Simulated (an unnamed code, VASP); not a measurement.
# Al2Ru: VASP beside the unnamed code

```
Al Ru
1.0
     0.00000    3.98765    4.38508
     2.35057    0.00000    4.38508
     2.35057    3.98765    0.00000
Al Ru
4 2
Direct
  0.07895 0.42105 0.07895
  0.42105 0.07895 0.42105
  0.17105 0.82895 0.17105
  0.82895 0.17105 0.82895
  0.75000 0.75000 0.75000
  0.50000 0.50000 0.50000
```

The cell comes from a database or a generator and needn't be the stable form of this composition.

Alike in both runs: functional PBEsol; k mesh 10 × 10 × 10; occupations gaussian, width 0.01 eV; no spin polarisation.

The unnamed code relaxed the structure, and its values are those at the end. VASP's run is a single point on that final structure, the one shown.

```csv
,VASP,unnamed code
version,VASP 6.6.1,unnamed code
potentials or method,"VASP PAW PBE potentials, release 64 (Al, Ru_pv)","scalar-relativistic, plane waves, PAW"
plane-wave cutoff (eV),520,420
valence electrons in the cell,40,44
```

The unnamed code gave:

* gap on the k mesh at the Fermi level (eV): 0.08
* least direct gap on the mesh (eV): 1.23
* pressure (GPa): 0.0

Q: What did VASP give for the same quantities?

A: gap on the k mesh at the Fermi level (eV): 0.08; least direct gap on the mesh (eV): 1.23; pressure (GPa): 0.2.

The two sets of potentials don't hold the same shells in valence.

Caveats: the PAW data sets were made with another functional, which shifts forces and pressure a little (VASP). A k mesh can miss the band edges.

Time and hardware:

- unnamed code: 37 s of wall time on 2 threads of an Arm Neoverse V2, started by `dft run input.yaml --threads 2 --pin off --max-ram 5120MiB --backend cpu --events-out ev --progress --plain --runs-dir out`.

Each time is that of a single run on a host shared with other jobs, which can slow it. The unnamed code's time covers its whole relaxation, of 4 steps. The unnamed code was a development build. These times show the scale of the cost.
